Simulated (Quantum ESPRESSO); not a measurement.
# CrBr2 under changes of volume

One of the cells (29.557 Å³/atom); the others are scaled copies at fixed shape and fractional positions:

```xyz
3
Lattice="3.7447 -1.8311 0.0000 3.7447 1.8311 0.0000 -0.7268 0.0000 6.4659" Properties=species:S:1:pos:R:3 pbc="T T T"
Br    2.0956    0.0000    4.9579
Br    4.6669    0.0000    1.5080
Cr    0.0000    0.0000    0.0000
```

The cell is a database's computed one.

* Program: Quantum ESPRESSO 7.5
* Functional: LDA
* Potentials or basis: GBRV 1.5 LDA
* Cutoff: 612 eV
* Density cutoff: 4898 eV
* k mesh: 7 × 7 × 3
* Occupations: fermi-dirac, width 0.05 eV
* Spin: collinear spin, ferromagnetic start
* Starting moments: [0.0, 0.0, 3.0] μB

```tsv
volume (Å³/atom)	energy over the lowest point (meV/atom)	pressure (GPa)
27.783	0.00	-2.0
28.374	?	?
28.966	20.48	-3.5
29.557	34.52	-4.1
30.148	50.71	-4.7
30.739	68.80	-5.2
31.330	88.52	-5.6
```

Question: What does the run at 28.374 Å³/atom give?

Answer: Energy over the lowest point 8.86 meV/atom; pressure -2.8 GPa.

Worked out: A Birch-Murnaghan fit of order 3 (a polynomial in V^(-2/3)) to the other rows has no minimum within the range. It gives 8.84 meV/atom at 28.374 Å³/atom, against the run's 8.86, and -dE/dV = -2.8 GPa, against -2.8.

Energies are extrapolated to zero smearing.

Timing: 7 timed runs behind this (LDA single point; inputs of 3 atoms) took 93 s to 1.8 min of wall time each (median 1.7 min), on 2 MPI ranks of Intel Xeon Platinum 8259CL (Skylake/Cascade Lake). Launch command: `OMP_NUM_THREADS=1 mpirun -n 2 pw.x -nk 2 -in pw.in > pw.out`. The hosts were shared with other jobs.
